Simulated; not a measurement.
Input file:

```yaml
crystal:
  lattice:
    - [2.4572525481, 0.0, 0.0]
    - [-1.228626274, 2.1280431301, 0.0]
    - [0.0, 0.0, 4.7367451593]
  atoms:
    - { symbol: H, position: [0.33333333, 0.66666667, 0.77382808] }
    - { symbol: H, position: [0.66666667, 0.33333333, 0.22617192] }
    - { symbol: C, position: [0.33333333, 0.66666667, 0.54708427] }
    - { symbol: C, position: [0.66666667, 0.33333333, 0.45291573] }
basis:
  ecutwfc: 500
kpoints:
  mp_grid: { grid: [12, 12, 6] }
hamiltonian:
  xc: r2scan
scf:
  occupations: { method: gaussian, width: 0.02 }
output:
  forces: true
  stress: true
  eigenvalues: true
```

It can be run as
```bash
dft run input.yaml --threads 1 --pin off --backend cpu --events-out ev --progress --plain --runs-dir out  # memory cap (--max-ram) not shown
```

Level of theory: DFT r2SCAN, scalar-relativistic, plane waves, PAW.

Part of what the program printed, abridged:

```
Pseudopotentials: kind: paw
Pseudopotential: H, paw, valence charge 1, recommended cutoff 500 eV (meta_gga)
Pseudopotential: C, paw, valence charge 4, recommended cutoff 500 eV (meta_gga)
Functional definition: r2SCAN
Crystal: 4 atoms, lattice volume = 24.769 Å³
Basis set: ecut = 500 eV, 647 PW (Γ), exchange–correlation on 72×72×144 points (64 copies of the dense FFT grid, shifted against one another)
Bands: 9, of which v1, the nominal top of the filled ones, is band 5 counted from 1 (4 counted from 0)
Symmetry: 12 space group operations
Space group: P-3m1 (ITA 164), of the structure as read, at distance tolerance 2.9e-5 Å
k-points: 100 of 864
Initial density: superposition of atomic densities (neutral atoms: chi_scale 0, normalization atom), corrected by the library's trained network
Initial wavefunctions: pseudopotential atomic-orbital guess
Functional: x = r2scan, c = r2scan; τ floored in thin density (d = 2e-4 eV/Å³)
SCF iter   1: F=—  HF=-535.566991 eV  |F-HF|=—  |Δ(HF+E_count)|=         —  Δρ=8.02e-3  dr2=8.14e-3  dr2_τ=5.05e-1  ethr=1.77e-3  ⟨swp⟩=5.0  Hψ=5885  notcnv=0
SCF iter   2: F=—  HF=-535.557483 eV  |F-HF|=—  |Δ(HF+E_count)|=   9.51e-3  Δρ=4.13e-3  dr2=1.79e-3  dr2_τ=1.77e-4  ethr=8.14e-5  ⟨swp⟩=2.8  Hψ=2774  notcnv=0
SCF iter   3: F=—  HF=-535.557643 eV  |F-HF|=—  |Δ(HF+E_count)|=   1.59e-4  Δρ=9.59e-4  dr2=1.89e-4  dr2_τ=1.12e-5  ethr=1.79e-5  ⟨swp⟩=2.7  Hψ=1616  notcnv=0
SCF iter   4: F=—  HF=-535.557610 eV  |F-HF|=—  |Δ(HF+E_count)|=   3.30e-5  Δρ=2.18e-4  dr2=4.77e-6  dr2_τ=6.37e-7  ethr=1.89e-6  ⟨swp⟩=2.5  Hψ=1443  notcnv=0
SCF iter   5: F=—  HF=-535.557610 eV  |F-HF|=—  |Δ(HF+E_count)|=   3.96e-7  Δρ=5.86e-5  dr2=3.23e-7  dr2_τ=4.02e-8  ethr=4.77e-8  ⟨swp⟩=2.2  Hψ=1389  notcnv=0
SCF iter   6: F=-535.557610 eV  HF=-535.557610 eV  |F-HF|=3.25e-9  |Δ(HF+E_count)|=   4.99e-7  Δρ=3.56e-6  dr2=1.66e-9  dr2_τ=3.44e-10  ethr=1.00e-9  ⟨swp⟩=6.1  Hψ=4672  notcnv=0
SCF 1 converged in 6 iterations: F = -535.557610 eV  dr2 = 1.66e-9
SCF converged after 6 iterations
Free energy (F): -535.557610 eV
Harris-Foulkes:  -535.557610 eV  (|F-HF|=3.25e-9)
Internal energy: -535.557610 eV  (E = F + TS)
E sigma→0 (E₀):  -535.557610 eV
Fermi energy:    5.821358 eV
--- Per-component energies (eV) ---
  E_band       = -38.035302
  E_kinetic    = 218.109962
  E_local      = -496.774722  (includes V_loc(G=0)·N_el)
  E_nonlocal   = 57.559607
  E_hartree    = 175.256073
  E_xc         = -115.640337
  E_vxc        = -160.543459  (∫ρ·V_xc dr)
  E_paw        = -203.319386  (= ΣΔE_a)
  E_vpaw       = -15.558983  (= ΣTr[D̂ρ^β])
  E_aug_tail   = -0.001072  (compensation charges beyond the density's cutoff)
  E_vtau       = 8.661353  (kinetic-family band-sum trace: ∫τ·v_τ [+ j·A + Jᵃ·Aᵃ] dr)
  E_ewald      = -170.698187
  E_core_change = -0.049547  (= ΣΔE_core)
  E_smearing   =  0.000000  (= −TS)
--- Forces (eV/Å), atoms counted from 1 ---
  atom   1  H      0.00000000     0.00000000     1.03664796
  atom   2  H      0.00000000     0.00000000    -1.03664796
  atom   3  C      0.00000000     0.00000000    -0.04862720
  atom   4  C      0.00000000     0.00000000     0.04862720
--- Stress (GPa, compression-positive) ---
       19.769932       0.000000       0.000000
        0.000000      19.769932       0.000000
        0.000000       0.000000      17.715173
  P = ⅓ Tr σ = 19.0850 GPa (190.850 kbar)
--- Band table (eV; the first three rows and the last of 100) ---
  k-point 0: bands = ["-15.4689", "-6.7179", "-0.2383", "4.0432", "4.0432", "11.8718", "14.0267", "14.0267", "14.0371"]
  k-point 1: bands = ["-15.4568", "-6.8695", "0.1967", "4.0436", "4.0436", "10.4494", "14.0273", "14.0273", "15.1115"]
  k-point 2: bands = ["-15.4322", "-7.1433", "1.1775", "4.0446", "4.0446", "8.5211", "14.0286", "14.0286", "16.1609"]
  k-point 99: bands = ["-7.9588", "-7.9588", "-4.2823", "-0.6974", "-0.6974", "11.9349", "16.7474", "16.7474", "18.0045"]
```

Self-consistency was reached.

The cell holds layers, and where no dispersion correction was added their binding is poorly described.

The r2SCAN single point behind this (4 atoms in its input) took 2.2 s of wall time on one thread (processor not recorded). The program was a development build.
